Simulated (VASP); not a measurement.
A calculation with VASP 6.6.1 of VAg3O4 (ASE script, structure typed inline):

Contents of run.py:

```python
from ase import Atoms
from ase.calculators.vasp import Vasp
from ase.dft.bandgap import bandgap

atoms = Atoms(
    ['Ag', 'Ag', 'Ag', 'V', 'O', 'O', 'O', 'O'],
    cell=[[-2.48975, 2.48975, 4.86355], [2.48975, -2.48975, 4.86355], [2.48975, 2.48975, -4.86355]],
    scaled_positions=[[0.75, 0.25, 0.5], [0.25, 0.75, 0.5], [0.5, 0.5, 0.0], [0.0, 0.0, 0.0], [0.9011, 0.9011, 0.6016], [0.7005, 0.0989, 0.0], [0.2995, 0.2995, 0.3984], [0.0989, 0.7005, 0.0]],
    pbc=True,
)
atoms.set_initial_magnetic_moments([0.0, 0.0, 0.0, 2.0, 0.0, 0.0, 0.0, 0.0])
calc = Vasp(
    directory='calc',
    xc='pbesol',
    pp='PBE',
    setups='minimal',
    prec='Accurate',
    encut=500,
    ediff=1e-07,
    ismear=0,
    sigma=0.1,
    lreal=False,
    lasph=True,
    nelm=120,
    algo='Normal',
    isif=2,
    lwave=False,
    lcharg=False,
    ispin=2,
    lorbit=11,
    lmaxmix=4,
    kpts=[8, 8, 8],
    gamma=True,
)
atoms.calc = calc

print('energy (eV):', atoms.get_potential_energy())
print('free energy (eV):', atoms.get_potential_energy(force_consistent=True))
print('forces (eV/A):')
print(atoms.get_forces())
print('stress (eV/A^3, Voigt):', atoms.get_stress())
print('Fermi level (eV):', calc.get_fermi_level())
print('moment (muB):', atoms.get_magnetic_moment())
print('site moments (muB):', atoms.get_magnetic_moments())
gap, top, bottom = bandgap(calc)
print('band gap (eV):', gap, 'from (spin, k, band)', top, 'to', bottom)
```

Potentials or basis: VASP PAW PBE potentials, release 64 (Ag, V, O).

The run is started by

```sh
$ python run.py
```

Task: Write the same calculation in another form: native input, structure from a POSCAR.

Result: As run:

Contents of INCAR:

```
ALGO = Normal ; EDIFF = 1E-6
ENCUT = 500 ; GGA = PS
ISIF = 2 ; ISMEAR = 0
ISPIN = 2 ; LASPH = True
LCHARG = True ; LELF = True
LMAXMIX = 4 ; LORBIT = 11
LREAL = False ; LVHAR = True
LWAVE = False ; MAGMOM = 0 0 0 2 0 0 0 0
NELM = 150 ; PREC = Accurate
SIGMA = 0.1
```

Contents of KPOINTS:

```
k-points
0
Gamma
  8 8 8
```

File POSCAR:

```
VAg3O4
1.0
   -2.4897500000      2.4897500000      4.8635500000
    2.4897500000     -2.4897500000      4.8635500000
    2.4897500000      2.4897500000     -4.8635500000
Ag V O
3 1 4
Cartesian
    0.0000000000      2.4897500000      2.4317750000
    2.4897500000      0.0000000000      2.4317750000
    0.0000000000      0.0000000000      4.8635500000
    0.0000000000      0.0000000000      0.0000000000
    1.4978336000      1.4978336000      5.8391781300
   -1.4978336000      1.4978336000      3.8879218700
    0.9919164000      0.9919164000      0.9756281300
    1.4978336000     -1.4978336000      3.8879218700
```

Potentials or basis: VASP PAW PBE potentials, release 64 (Ag, V, O).

Run with:

```sh
$ cat potpaw_PBE.64/Ag/POTCAR potpaw_PBE.64/V/POTCAR potpaw_PBE.64/O/POTCAR > POTCAR
$ mpirun -np 1 vasp_std > vasp.out
```

Both were run:

|  | ASE script, structure typed inline | native input, structure from a POSCAR |
| --- | --- | --- |
| Pressure | 1.0 GPa | 1.0 GPa |
| Largest force | 1.286 eV/Å | 1.285 eV/Å |
| Band gap on the k mesh | 0.44 eV, indirect (least direct gap 0.70 eV) | 0.44 eV, indirect (least direct gap 0.70 eV) |
| Net moment | 0.00 μB per cell | 0.00 μB per cell |
| Valence electrons inside the program's atomic spheres | Ag 9.72, 9.70; V 6.36; O 4.96 | Ag 9.72, 9.70; V 6.36; O 4.96 |

Keys that steer only the numerical path or the files written may differ.

Caveat: the PAW data sets were made with another functional, which shifts forces and pressure a little.

Timing: two timed runs behind this (PBEsol single point; inputs of 8 atoms) needed 13 min of wall time each, on one MPI rank of Intel Xeon Platinum 8488C (Sapphire Rapids). The hosts were shared with other jobs.
